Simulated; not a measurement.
A series in volume scale on GaP

Results calculated with an electronic-structure code, not measured. Free energy against uniform scaling of the volume at fixed shape and fractions; periodic cell, basis, potentials, k mesh and filling as listed.

The cell before it is scaled or strained (space group R-3m, No. 166):
```
GaP
1.0
      1.9430     1.1218     6.4308
     -1.9430     1.1218     6.4308
      0.0000    -2.2436     6.4308
Ga P
2 2
Direct
  0.43537 0.43537 0.43537
  0.56463 0.56463 0.56463
  0.05739 0.05739 0.05739
  0.94261 0.94261 0.94261
```

Settings of every row: functional PBEsol; dispersion none; potentials PAW; wave cutoff 510 eV; density cutoff 2040 eV; k mesh 5x5x5; k shift 0x0x0; occupations fixed; smearing width 0 eV; spin none.

Limits: the cell comes from a prototype or a list of computed structures and needn't be the stable phase.

```
row  volume scale  V (Å³/atom)  pressure (GPa)  energy above lowest point (meV/atom)
  1           0.9       18.923            6.22                                  23.2
  2         0.925       19.449            3.46                                   7.4
  3          0.95       19.974            1.08                                   0.1
  4         0.975         20.5           -0.99                                     0
  5             1       21.025           -2.78                                   6.3
  6         1.025       21.551           -4.34                                    18
  7          1.05       22.077           -5.68                                  34.5
  8         1.075       22.602           -6.83                                    55
  9           1.1       23.128               ?                                     ?
```

Question: what pressure and energy above lowest point should row 9 give?

Worked fit of pressure. Take u = (V_r/V)^(2/3) − 1 with V_r = 20.762 Å³ an atom, which is twice the finite (Eulerian) strain; such expansions in the strain, on which the Birch-Murnaghan equation of state is built, carry the rest volume and the bulk modulus. The shown rows have u = 0.06378, 0.04451, 0.02613, 0.0085, -0.00836, -0.02456, -0.04011, -0.05504. Least squares give pressure = −1.918 + 106.21 × u + 320.2 × u² + 231 × u³ GPa; a parabola predicts inner rows, each left out in turn, worse (root mean square 0.013 against 0.0046 GPa). All shown rows lie on it to the printed digit. The pressure vanishes at u = 0.0172, or V = 20.24 Å³ an atom, and there the bulk modulus at fixed shape and fractions is B = −V dP/dV = (2/3)(1 + u) dP/du = 79.6 GPa. Letting shape and atoms relax would as a rule lower it, by much in layered, chain or molecular crystals. The withheld row has u = -0.06942, so the fit gives −1.918 + 106.21 × (-0.06942) + 320.2 × (-0.06942)² + 231 × (-0.06942)³ = -7.83 GPa.

The calculation gave -7.83 GPa. The fit meets it to the printed digit. This row lies beyond the range of the fit.

Worked fit of energy above lowest point. Take u = (V_r/V)^(2/3) − 1 with V_r = 20.762 Å³ an atom, which is twice the finite (Eulerian) strain; such expansions in the strain, on which the Birch-Murnaghan equation of state is built, carry the rest volume and the bulk modulus. The shown rows have u = 0.06378, 0.04451, 0.02613, 0.0085, -0.00836, -0.02456, -0.04011, -0.05504. Least squares give energy above lowest point = 2.42 − 372.9 × u + 10757 × u² + 3108 × u³ meV/atom; a parabola predicts inner rows, each left out in turn, worse (root mean square 0.16 against 0.032 meV/atom). All shown rows lie on it to the printed digit. Its lowest point lies at u = 0.0172, or V = 20.24 Å³ an atom, and the curvature there gives the bulk modulus at fixed shape and fractions, B = (4/9)(1 + u)² E″(u)/V = 79.5 GPa. Letting shape and atoms relax would as a rule lower it, by much in layered, chain or molecular crystals. The withheld row has u = -0.06942, so the fit gives 2.42 − 372.9 × (-0.06942) + 10757 × (-0.06942)² + 3108 × (-0.06942)³ = 79.1 meV/atom.

The calculation gave 79.1 meV/atom. The fit meets it to the printed digit. This row lies beyond the range of the fit.

Time and hardware: 9 timed runs behind this (inputs of 4 atoms) took 0.91 to 1.2 s of wall time each (median 1 s), on one thread of AMD EPYC 9R45 (Zen 5). The hosts were shared with other jobs. The program was a development build.
